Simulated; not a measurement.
Crystal: Te.

```
CELL_PARAMETERS angstrom
2.30590 1.33131 1.69095
-2.30590 1.33131 1.69095
0.00000 -2.66263 1.69095
ATOMIC_POSITIONS crystal
Te 0.50000 0.50000 0.50000
```

This isn't the form of Te at room conditions, which is trigonal, of chains.

Base run:

```yaml
Program: an electronic-structure code
Functional: r2SCAN
Potentials_or_basis: all-electron LAPW, scalar-relativistic
Cutoff: 179 eV
Density_cutoff: 716 eV
Basis_error_allowed: 0.001 eV/atom
k_mesh: 9 × 9 × 9
Occupations: fermi-dirac, width 0.05 eV
Spin: no spin polarisation
```

Its results: pressure 2.1 GPa.

After a change of settings the same cell gave: pressure -1.1 GPa. Which change was it?
A. functional from r2SCAN to PBEsol; potentials or basis from all-electron LAPW, scalar-relativistic to all-electron LAPW, non-relativistic
B. functional from r2SCAN to PBEsol; potentials or basis from all-electron LAPW, scalar-relativistic to all-electron LAPW, inner shells corrected to Dirac's equation
C. functional from r2SCAN to LDA
D. functional from r2SCAN to PBEsol; potentials or basis from all-electron LAPW, scalar-relativistic to all-electron PAW datasets made for the crystal

C.

Not every run made on this cell is shown here.

Run times: 8 timed runs behind this took 2.5 to 16 s of wall time each (median 6.5 s), on one thread of various Arm Neoverse and Intel Xeon processors. For example: PBEsol single point, 5.5 s; PBEsol band structure (4 runs), 5.7 to 16 s each. Each time covers all that its run computed. The hosts were shared, and the program was a development build.
